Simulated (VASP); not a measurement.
A run of VASP 6.6.1 is set up as follows.

The input INCAR:

```
SYSTEM = FePt3
ALGO = Normal
EDIFF = 1E-7
ENCUT = 520
ISIF = 2
ISMEAR = -1
ISPIN = 2
LASPH = .True.
LCHARG = .False.
LMAXMIX = 4
LMIXTAU = .True.
LORBIT = 11
LREAL = .False.
LWAVE = .False.
MAGMOM = 0 0 0 3
METAGGA = R2SCAN
NBANDS = 31
NELM = 120
PREC = Accurate
SIGMA = 0.05
```

File KPOINTS:

```
k-points
0
Gamma
  7 7 7
  0 0 0
```

Contents of POSCAR:

```
FePt3
1.0
    3.8640000000      0.0000000000      0.0000000000
    0.0000000000      3.8640000000      0.0000000000
    0.0000000000      0.0000000000      3.8640000000
Pt Fe
3 1
Direct
    0.5000000000      0.5000000000      0.0000000000
    0.5000000000      0.0000000000      0.5000000000
    0.0000000000      0.5000000000      0.5000000000
    0.0000000000      0.0000000000      0.0000000000
```

KPOINTS_OPT

```
path GXMGRX,MR
20
line-mode
reciprocal
 0.0000000000  0.0000000000  0.0000000000  G
 0.0000000000  0.5000000000  0.0000000000  X

 0.0000000000  0.5000000000  0.0000000000  X
 0.5000000000  0.5000000000  0.0000000000  M

 0.5000000000  0.5000000000  0.0000000000  M
 0.0000000000  0.0000000000  0.0000000000  G

 0.0000000000  0.0000000000  0.0000000000  G
 0.5000000000  0.5000000000  0.5000000000  R

 0.5000000000  0.5000000000  0.5000000000  R
 0.0000000000  0.5000000000  0.0000000000  X

 0.5000000000  0.5000000000  0.0000000000  M
 0.5000000000  0.5000000000  0.5000000000  R
```

Potentials or basis: VASP PAW PBE potentials, release 64 (Pt, Fe).

The run is started by

```sh
$ cat potpaw_PBE.64/Pt/POTCAR potpaw_PBE.64/Fe/POTCAR > POTCAR
$ mpirun -np 1 vasp_std > vasp.out
```

Task: What does it give for the band gap along the path?

Result: None (metal or under the smearing width).

Task: Predict the site moments.

Result: Pt +0.45; Fe +3.50 μB.

Task: What does it give for the pressure?

Result: 5.8 GPa.

Levels at the corners of the path, in eV from the Fermi level:
Spin up:
| point | band 17 | band 18 | band 19 | band 20 | band 21 | band 22 | band 23 | band 24 | band 25 | band 26 |
| --- | --- | --- | --- | --- | --- | --- | --- | --- | --- | --- |
| Γ | -1.17 | -0.25 | 0.27 | 0.27 | 0.27 | 1.58 | 1.58 | 1.58 | 8.62 | 8.62 |
| X | -2.57 | -2.57 | -2.38 | -1.84 | -1.18 | 0.27 | 7.31 | 7.58 | 7.58 | 8.02 |
| X | -2.57 | -2.57 | -2.38 | -1.84 | -1.18 | 0.27 | 7.31 | 7.58 | 7.58 | 8.02 |
| M | -3.05 | -3.05 | -2.18 | -2.01 | -0.70 | 0.69 | 1.80 | 1.80 | 10.40 | 11.27 |
| M | -3.05 | -3.05 | -2.18 | -2.01 | -0.70 | 0.69 | 1.80 | 1.80 | 10.40 | 11.27 |
| Γ | -1.17 | -0.25 | 0.27 | 0.27 | 0.27 | 1.58 | 1.58 | 1.58 | 8.62 | 8.62 |
| Γ | -1.17 | -0.25 | 0.27 | 0.27 | 0.27 | 1.58 | 1.58 | 1.58 | 8.62 | 8.62 |
| R | -1.53 | -0.86 | -0.86 | -0.86 | -0.39 | -0.22 | -0.22 | -0.22 | 5.28 | 5.28 |
| R | -1.53 | -0.86 | -0.86 | -0.86 | -0.39 | -0.22 | -0.22 | -0.22 | 5.28 | 5.28 |
| X | -2.57 | -2.57 | -2.38 | -1.84 | -1.18 | 0.27 | 7.31 | 7.58 | 7.58 | 8.02 |
| M | -3.05 | -3.05 | -2.18 | -2.01 | -0.70 | 0.69 | 1.80 | 1.80 | 10.40 | 11.27 |
| R | -1.53 | -0.86 | -0.86 | -0.86 | -0.39 | -0.22 | -0.22 | -0.22 | 5.28 | 5.28 |
Spin down:
| point | band 14 | band 15 | band 16 | band 17 | band 18 | band 19 |
| --- | --- | --- | --- | --- | --- | --- |
| Γ | 0.93 | 0.93 | 0.93 | 1.27 | 1.27 | 1.27 |
| X | -2.09 | -2.01 | -0.79 | -0.33 | -0.33 | 0.40 |
| X | -2.09 | -2.01 | -0.79 | -0.33 | -0.33 | 0.40 |
| M | -2.65 | -1.81 | -1.61 | -1.60 | -0.05 | -0.05 |
| M | -2.65 | -1.81 | -1.61 | -1.60 | -0.05 | -0.05 |
| Γ | 0.93 | 0.93 | 0.93 | 1.27 | 1.27 | 1.27 |
| Γ | 0.93 | 0.93 | 0.93 | 1.27 | 1.27 | 1.27 |
| R | -0.92 | -0.92 | -0.50 | 0.37 | 0.37 | 0.37 |
| R | -0.92 | -0.92 | -0.50 | 0.37 | 0.37 | 0.37 |
| X | -2.09 | -2.01 | -0.79 | -0.33 | -0.33 | 0.40 |
| M | -2.65 | -1.81 | -1.61 | -1.60 | -0.05 | -0.05 |
| R | -0.92 | -0.92 | -0.50 | 0.37 | 0.37 | 0.37 |

Caveat: the PAW data sets were made with another functional, which shifts forces and pressure a little; spin-orbit coupling is left out, which moves the levels of the heavy elements.

Cost: the r2SCAN band structure behind this (4 atoms in its input) needed 8.1 min of wall time on one MPI rank of Intel Xeon 6975P-C (Granite Rapids). The host was shared, so the time is rough.
